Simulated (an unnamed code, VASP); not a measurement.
BaTe in VASP and in the unnamed code

```
Ba Te
1.0
     0.00000    3.53329    3.53329
     3.53329    0.00000    3.53329
     3.53329    3.53329    0.00000
Ba Te
1 1
Direct
  0.00000 0.00000 0.00000
  0.50000 0.50000 0.50000
```

The cell comes from a database or a generator and needn't be the stable form of this composition.

Alike in both runs: functional PBE; k mesh 8 × 8 × 8; occupations gaussian, width 0.02 eV; no spin polarisation.

The unnamed code relaxed the structure, and its values are those at the end. VASP's run is a single point on that final structure, the one shown.

|  | VASP | unnamed code |
| --- | --- | --- |
| version | VASP 6.6.1 | unnamed code |
| potentials or method | VASP PAW PBE potentials, release 64 (Ba_sv, Te) | scalar-relativistic, plane waves, PAW |
| plane-wave cutoff (eV) | 520 | 420 |
| valence electrons in the cell | 16 | 26 |

The unnamed code gave:

```
gap on the k mesh at the Fermi level (eV) : 1.66
least direct gap on the mesh (eV)         : 2.01
pressure (GPa)                            : 0.0
```

Which values does VASP return?

gap on the k mesh at the Fermi level (eV): 1.58; least direct gap on the mesh (eV): 1.96; pressure (GPa): 0.3.

The two sets of potentials don't hold the same shells in valence.

Caveats: spin-orbit coupling is left out, which moves the levels of the heavy elements. A k mesh can miss the band edges.

Cost of the runs:

- unnamed code: 2 s of wall time on 4 threads of an Intel Xeon Platinum 8488C (Sapphire Rapids), started by `dft run input.yaml --threads 4 --pin off --max-ram 8192MiB --backend cpu --events-out ev --progress --plain --runs-dir out`.

Each time is that of a single run on a shared host, so it is rough. The unnamed code's time covers its whole relaxation, of 3 steps. The unnamed code was a development build.
